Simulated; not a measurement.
**BAs: generalised stacking fault**

Method: DFT r2SCAN, scalar-relativistic, plane waves, PAW. The runs took a 500 eV cutoff, a Γ-centred 9×9×4 mesh and Gaussian smearing (0.05 eV). No spin polarisation. Energies are free energies at this smearing, counted from the undisturbed cell; pressure is positive in compression.

The undisturbed cell (relaxed at this level):

```
B As
1.0
     2.39192   -2.39192    0.00000
     2.39192    0.00000   -2.39192
     4.78383    4.78383    4.78383
B As
3 3
Direct
  0.00000 0.00000 0.79170
  0.33333 0.33333 0.45837
  0.66667 0.66667 0.12503
  0.66667 0.66667 0.87503
  0.00000 0.00000 0.54170
  0.33333 0.33333 0.20837
```

The cut lies on the cell's a–b face, a (1 -1 1) plane (indices in the standard cell, whose axes needn't be the Cartesian ones shown) of area 9.91 Å², between layers 2.07 Å apart. Vector c is tilted by f times 1·a + 0·b (length 3.383 Å) with the atoms' Cartesian places fixed: one unrelaxed fault a cell.

| f | γ (mJ/m²) | shear traction, the slope of γ along the slip (GPa) | gap on the mesh (eV) |
| --- | --- | --- | --- |
| 0.0000 | 0 | 0.0 | 1.48 |
| 0.1000 | 223 | 13.2 | 0.93 |
| 0.2000 | 886 | 25.6 | 0.18 |
| 0.3000 | 1878 | 31.6 | 0.00 |
| 0.4000 | 2869 | 23.9 | 0.00 |
| 0.5000 | 3322 | 0.1 | 0.00 |

By symmetry 0.6000 repeats 0.4000, 0.8000 repeats 0.2000, 0.7000 repeats 0.3000, 0.9000 repeats 0.1000 in energy, with the opposite slope along the path. Where the gap reads zero the k-mesh, chosen for the insulator, is on the coarse side.

Time and hardware: 6 of the runs behind this (r2SCAN single point; inputs of 6 atoms) took 9.7 to 45 s of wall time each (median 38 s), on 2 threads of Arm Neoverse V2. Launch command: `dft run input.yaml --threads 2 --pin off --max-ram 5120MiB --backend cpu --events-out ev --progress --plain --runs-dir out`. The hosts were shared with other jobs. The program was a development build.
